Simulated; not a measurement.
Fe2Si:

```
CELL_PARAMETERS angstrom
-1.34748 1.34748 4.45257
1.34748 -1.34748 4.45257
1.34748 1.34748 -4.45257
ATOMIC_POSITIONS crystal
Fe 0.66037 0.66037 0.00000
Fe 0.33963 0.33963 0.00000
Si 0.00000 0.00000 0.00000
```

The cell comes from a database or a generator and needn't be the stable form of this composition.

Base run:

```yaml
Program: an electronic-structure code
Functional: r2SCAN
Potentials_or_basis: all-electron LAPW, scalar-relativistic
Cutoff: 284 eV (chosen from the basis error)
Basis_error_allowed: 0.002 eV/atom
k_mesh: 14 × 14 × 14
Occupations: fermi-dirac, width 0.05 eV
Spin: collinear spin, ferromagnetic start
Starting_moments: "[3.0, 3.0, 0.0] μB"
```

Its results: pressure 2.6 GPa; net moment 3.56 μB per cell; site moments Fe +1.93; Si -0.13 μB; largest force 0.797 eV/Å.

**Question.** The run is repeated on the same cell with these changes: functional from r2SCAN to LDA. What comes out?

**Answer.** Pressure -15.5 GPa; net moment 2.24 μB per cell; site moments Fe +1.17; Si -0.05 μB; largest force 0.057 eV/Å.

Wall time of the runs with 3 atoms in the input: LDA band structure, 40 s; r2SCAN band structure, 59 s. They ran on 4 threads of Arm Neoverse V2. This isn't a like-for-like benchmark. The hosts were shared with other jobs. The program was a development build.
